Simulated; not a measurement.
**TiNi: further runs on the relaxed cell**

An exercise on one series of results from a longer session: the logs are not shown, and one member is left open.

Program: an electronic-structure code. Level of theory: DFT PBE, scalar-relativistic, plane waves, PAW. These are calculated values, not measurements.

## The structure to begin with

Symmetry: Pm-3m, No. 221, cubic system. Conventional cell: a = 3.011 Å, b = 3.011 Å, c = 3.011 Å, α = 90.00°, β = 90.00°, γ = 90.00°. Ti (site symmetry m-3m) is surrounded by 8 Ni at 2.61 Å. Ni (site symmetry m-3m) is surrounded by 8 Ti at 2.61 Å.

Coordinates:

```
Ti Ni
1.0
     3.01129    0.00000    0.00000
     0.00000    3.01129    0.00000
     0.00000    0.00000    3.01129
Ti Ni
1 1
Cartesian
  1.5056 1.5056 1.5056
  0.0000 0.0000 0.0000
```

It goes back to an entry of the Materials Project, which need not be the stable form.

It is the result of an earlier relaxation at this level (volume 13.65 Å³/atom; gap on the mesh: none (metal)).

The first run:

Input file input.yaml:

```yaml
crystal:
  lattice:
    - [2.9808687545, 0.0, 0.0]
    - [0.0, 2.9808687545, 0.0]
    - [0.0, 0.0, 2.9808687545]
  atoms:
    - { symbol: Ti, position: [0.5, 0.5, 0.5] }
    - { symbol: Ni, position: [0.0, 0.0, 0.0] }
basis:
  ecutwfc: 420
kpoints:
  mp_grid: { grid: [14, 14, 14] }
hamiltonian:
  xc: pbe
scf:
  occupations: { method: gaussian, width: 0.1 }
output:
  forces: true
  stress: true
  eigenvalues: true
```

The run is started by

```console
> dft run input.yaml --threads 1 --pin off --max-ram 2560MiB --backend cpu --events-out ev --progress --plain --runs-dir out
```

Among the steps run: Point at V/V0 = 0.97; The cell scaled to 1.03 of its volume; The cell scaled to 0.94 of its volume; The cell scaled to 1.06 of its volume; Volume × 0.91; Volume × 1.10; The cell scaled to 0.88 of its volume.

One table of the session follows, with a row left open; its other results are not shown here.

It belongs to the step «Energy against volume». 

| volume (Å³/atom) | energy above the lowest point (meV/atom) | pressure (GPa) |
| --- | --- | --- |
| 12.015 | 122.4 | 26.71 |
| 12.424 | 65.0 | 18.38 |
| 12.834 | 27.3 | 11.27 |
| 13.243 | 6.5 | 5.19 |
| 13.653 | 0.0 | 0.00 |
| 14.063 | 5.8 | -4.43 |
| 14.472 | ? | ? |
| 15.018 | 57.7 | -12.41 |

**Question.** Estimate the row for volume (Å³/atom) = 14.472.

Worked estimate for «energy above the lowest point (meV/atom)». A straight line through the neighbours (14.063, 5.8) and (15.018, 57.7) gives 5.8 + (57.7 − 5.8) × (14.472 − 14.063) / (15.018 − 14.063) = 28.0; a parabola fitted to 3 rows on both sides gives 21.5.

As computed: energy above the lowest point (meV/atom): 22.2; pressure (GPa): -8.22. In «energy above the lowest point (meV/atom)» the line misses by +5.8 and the parabola by -0.7.

Caveats from the session: Spin polarisation is off in the runs that give these values; a magnetic solution could lie lower. Warnings in the runs' records: seeded moment not kept.

Wall time of the runs with 2 atoms in the input, where recorded: PBE single point (7 runs), 3 to 3.9 s each on one thread (processor not recorded); PBE cell relaxation, 43 s on one thread of Arm Neoverse V1. Each time covers all that its run computed. Some hosts were shared, so the times are rough. The program was a development build.
